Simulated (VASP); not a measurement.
## K2PtC2: single point with PBE

The system is K2PtC2.

```
K Pt C
1.0
     5.13834    0.00000    0.00000
    -2.56917    4.44993    0.00000
     0.00000    0.00000    5.19454
K Pt C
2 1 2
Direct
  0.33333 0.66667 0.77824
  0.66667 0.33333 0.22176
  0.00000 0.00000 0.50000
  0.00000 0.00000 0.87789
  0.00000 0.00000 0.12211
```

The cell comes from a database or a generator and needn't be the stable form of this composition.

| Quantity | Value |
| --- | --- |
| Program | VASP 6.6.1 |
| Task | single point |
| Functional | PBE |
| Potentials or basis | VASP PAW PBE potentials, release 64 (K_sv, Pt, C) |
| Cutoff | 520 eV |
| k mesh | 6 × 6 × 6 |
| Occupations | gaussian, width 0.05 eV |
| Spin | no spin polarisation |

```
Pressure               : 1.5 GPa
Largest force          : 0.199 eV/Å
Band gap on the k mesh : 0.92 eV, indirect (least direct gap 0.96 eV)
```

Forces on the atoms (eV/Å):
```
K    0.000  0.000 -0.010
K    0.000  0.000  0.010
Pt   0.000  0.000  0.000
C    0.000  0.000 -0.199
C    0.000  0.000  0.199
```

Stress tensor (GPa, compression positive):
```
0.86 0.00 0.00
0.00 0.86 0.00
0.00 0.00 2.81
```

Levels at points of the mesh, in eV from the valence-band top:
```tsv
k point	band 16	band 17	band 18	band 19	band 20	band 21
(0.00, 0.00, 0.00)	-2.39	-1.46	-1.46	3.68	4.14	5.23
(0.50, 0.00, 0.00)	-1.72	-1.41	-1.35	2.15	3.58	4.23
(0.00, 0.00, 0.50)	-1.47	0.00	0.00	2.07	2.07	3.36
(0.50, 0.00, 0.50)	-1.35	-0.06	-0.04	0.92	2.25	4.48
```

It took 52 s on 1 thread of Intel(R) Xeon(R) 6975P-C (Granite Rapids), on a shared host, peak memory 0.3 GiB.

Caveat: spin-orbit coupling is left out, which moves the levels of the heavy elements. A hybrid or GW would open this gap; PBE tends to underestimate it.
